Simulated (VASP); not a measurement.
A run of VASP 6.6.1 is set up as follows.

File INCAR:

```
SYSTEM = CrTe
  PREC = Accurate
  ENCUT = 520
  EDIFF = 1E-7
  ISMEAR = 0
  SIGMA = 0.02
  LREAL = .FALSE.
  LASPH = .TRUE.
  NELM = 150
  ALGO = Normal
  ISIF = 3
  LWAVE = .FALSE.
  LCHARG = .FALSE.
  ISPIN = 2
  MAGMOM = 4 4 0 0
  LORBIT = 11
  LMAXMIX = 4
  GGA = PS
  IVDW = 12
  IBRION = 2
  NSW = 80
  EDIFFG = -0.002
```

KPOINTS

```
Automatic mesh
0
G
  9 9 6
  0 0 0
```

POSCAR

```
CrTe                                    
1.0
    3.9537595970     -0.0000000000      0.0000000000
   -1.9768797985      3.4240562490     -0.0000000000
   -0.0000000000     -0.0000000000      5.7419360289
  Cr              Te            
     2     2
Direct
     0.0000000000000000    1.0000000000000000    0.0000000000000000
     0.0000000000000000    1.0000000000000000    0.5000000000000000
     0.3333333300000021    0.6666666699999979    0.2500000000000000
     0.6666666699999979    0.3333333300000021    0.7500000000000000
```

Potentials or basis: VASP PAW PBE potentials, release 64 (Cr_pv, Te).

Launch:

```sh
$ cat potpaw_PBE.64/Cr_pv/POTCAR potpaw_PBE.64/Te/POTCAR > POTCAR
$ mpirun -np 1 vasp_std > vasp.out
```

Q: What does it give for the dispersion energy per atom?

A: -0.467 eV.

Q: Estimate the site moments.

A: Cr +2.88; Te -0.09 μB.

Q: Estimate the band gap on the k mesh.

A: None (metal or under the smearing width).

Q: Predict the net moment.

A: 6.05 μB per cell.

Final structure:
```
Cr Te
1.0
     3.95376    0.00000    0.00000
    -1.97688    3.42406    0.00000
     0.00000    0.00000    5.74194
Cr Te
2 2
Direct
  0.00000 0.00000 0.00000
  0.00000 0.00000 0.50000
  0.33333 0.66667 0.25000
  0.66667 0.33333 0.75000
```

Caveat: the relaxation stopped at its first step, so nothing moved; only a ferromagnetic start was run, and an antiferromagnetic order may lie lower in energy. Spin-orbit coupling is left out, which matters for the levels of Te.

The PBEsol+D3(BJ) cell relaxation behind this (4 atoms in its input) took 2.5 min (wall time) on one MPI rank of Intel Xeon 6975P-C (Granite Rapids). The host was shared with other jobs.
